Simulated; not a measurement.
Settings and field gradients in SnI4

Cell: a structure deposited in the COD.

```cif
data_SnI4
_symmetry_space_group_name_H-M 'Pa-3'
_symmetry_Int_Tables_number 205
_cell_length_a 12.2600
_cell_length_b 12.2600
_cell_length_c 12.2600
_cell_angle_alpha 90.000
_cell_angle_beta 90.000
_cell_angle_gamma 90.000
loop_
_atom_site_label
_atom_site_type_symbol
_atom_site_symmetry_multiplicity
_atom_site_Wyckoff_symbol
_atom_site_fract_x
_atom_site_fract_y
_atom_site_fract_z
Sn Sn 8 c 0.1250 0.1250 0.1250
I9 I 8 c 0.2520 0.2520 0.2520
I17 I 24 d 0.9980 0.9980 0.2520
```

One atom of each set is listed.

Reference run. Level of theory: DFT, PBE, plane waves and PAW, scalar-relativistic, 420 eV cutoff, Γ-centred 3×3×3 k-points, Fermi–Dirac smearing 0.02 eV.

It gives V_zz (10²¹ V/m²) I9 85.3 (η 0.00), among others. Each of these runs changes the input as listed (caps on SCF iterations aside):

A. scf.mixing.algorithm: not typed → broyden; scf.mixing.beta: not typed → 0.9; hamiltonian.xc: pbe → lda
B. scf.convergence.dr2_threshold: not typed → 0.0001

(1) Which of these changes matter for the gradients?

Results:

(1) 

| run | I9 V_zz (η) | largest change of a gradient tensor, all atoms | note |
| --- | --- | --- | --- |
| A | 85.7 (0.00) | 0.39 | converged; another functional |
| B | 85.3 (0.00) | 0.00 | converged |

Run A moves them most, on I9 (V_zz from 85.3 to 85.7).

In run A the shift comes from hamiltonian.xc: the other keys steer the path to self-consistency or leave the density as it is.

On the reference run: The values hang on the deposited positions: relaxing the atoms moves V_zz on Sn from -0.007 to -0.43. Without spin–orbit coupling the gradients at and beside I can be off by some per cent, at some sites by more.

Time and hardware: 4 timed runs behind this (inputs of 40 atoms) took 81 s to 5.7 min of wall time each, on 4 threads of Intel Xeon Platinum 8259CL (Skylake/Cascade Lake). Launch command: `dft run input.yaml --threads 4 --pin off --max-ram 10240MiB --backend cpu --events-out ev --progress --plain --runs-dir out`. The hosts were shared, so the times are rough. The program was a development build.
